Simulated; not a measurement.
Input and command of a calculation (plane waves; scalar-relativistic PAW potentials unless the input names others):

```yaml
crystal:
  lattice:
    - [0.0, 1.73485064, 1.70843159]
    - [1.73485064, 0.0, 1.70843159]
    - [1.73485064, 1.73485064, 0.0]
  atoms:
    - { symbol: Al, position: [0.0, 0.0, 0.0] }
    - { symbol: "N", position: [0.75, 0.75, 0.75] }
basis:
  ecutwfc: 420
kpoints:
  mp_grid: { grid: [10, 10, 10] }
hamiltonian:
  xc: pbe
scf:
  occupations: { method: gaussian, width: 0.05 }
  max_iter: 100
output:
  forces: true
  eigenvalues: true
  stress: true
```

```bash
dft run input.yaml --threads 2 --pin off --max-ram 5120MiB --backend cpu --events-out ev --progress --plain --runs-dir out
```

Abridged log:
```
Basis set: ecut = 420 eV, 181 PW (Γ), exchange–correlation on 36×36×36 points (8 copies of the dense FFT grid, shifted against one another)
Bands: 8, of which v1, the nominal top of the filled ones, is band 4 counted from 1 (3 counted from 0)
Symmetry: 8 space group operations
k-points: 102 of 1000 (time reversal used)
SCF iter   1: F=—  HF=-913.613700 eV  |F-HF|=—  |Δ(HF+E_count)|=         —  Δρ=3.62e-2  dr2=7.45e-2  ethr=1.77e-3  ⟨swp⟩=6.0  Hψ=6877  notcnv=0
SCF iter   2: F=—  HF=-913.580437 eV  |F-HF|=—  |Δ(HF+E_count)|=   3.33e-2  Δρ=1.29e-2  dr2=1.12e-2  ethr=9.31e-4  ⟨swp⟩=2.2  Hψ=2090  notcnv=0
SCF iter   3: F=—  HF=-913.575440 eV  |F-HF|=—  |Δ(HF+E_count)|=   5.00e-3  Δρ=4.04e-3  dr2=8.85e-4  ethr=1.40e-4  ⟨swp⟩=2.1  Hψ=1210  notcnv=0
SCF iter   4: F=—  HF=-913.575049 eV  |F-HF|=—  |Δ(HF+E_count)|=   3.91e-4  Δρ=2.72e-4  dr2=1.72e-6  ethr=1.11e-5  ⟨swp⟩=2.5  Hψ=1195  notcnv=0
SCF iter   5: F=—  HF=-913.575100 eV  |F-HF|=—  |Δ(HF+E_count)|=   5.12e-5  Δρ=4.04e-5  dr2=5.70e-8  ethr=2.15e-8  ⟨swp⟩=2.3  Hψ=1286  notcnv=0
SCF iter   6: F=-913.575100 eV  HF=-913.575100 eV  |F-HF|=3.64e-10  |Δ(HF+E_count)|=   7.37e-9  Δρ=3.73e-6  dr2=6.50e-10  ethr=7.12e-10  ⟨swp⟩=4.4  Hψ=4557  notcnv=0
SCF 1 converged in 6 iterations: F = -913.575100 eV  dr2 = 6.50e-10
SCF converged after 6 iterations
Free energy (F): -913.575100 eV
Harris-Foulkes:  -913.575100 eV  (|F-HF|=3.64e-10)
Internal energy: -913.575100 eV  (E = F + TS)
E sigma→0 (E₀):  -913.575100 eV
Fermi energy:    18.696022 eV
--- Forces (eV/Å), atoms counted from 1 ---
  atom   1  Al     0.00000000     0.00000000     0.00000000
  atom   2  N      0.00000000     0.00000000     0.00000000
--- Stress (GPa, compression-positive) ---
      552.237266       0.000000       0.000000
        0.000000     552.237266       0.000000
        0.000000       0.000000     546.781938
  P = ⅓ Tr σ = 550.4188 GPa (5504.188 kbar)
```

Task: The run was meant for a cell not far from equilibrium. Find the fault.

Result: The fault is a lattice far too small (lattice vectors times 0.800). Setting it back cures it. The run converged all the same, with an energy at zero smearing 5.3 eV/atom above the reference's, pressure 550.42 GPa, largest force 0.000 eV/Å, gap on the mesh 3.13 eV, so convergence alone doesn't show that an input is right. A reference run of the cell with lattice vectors 0.0000 2.1686 2.1355; 2.1686 0.0000 2.1355; 2.1686 2.1686 0.0000 Å and the atoms in their places converged with pressure 13.14 GPa, largest force 0.000 eV/Å, gap on the mesh 3.26 eV.

It took 0.6 s on 2 threads of Intel(R) Xeon(R) Platinum 8488C (Sapphire Rapids), on a shared host, peak memory 0.29 GiB.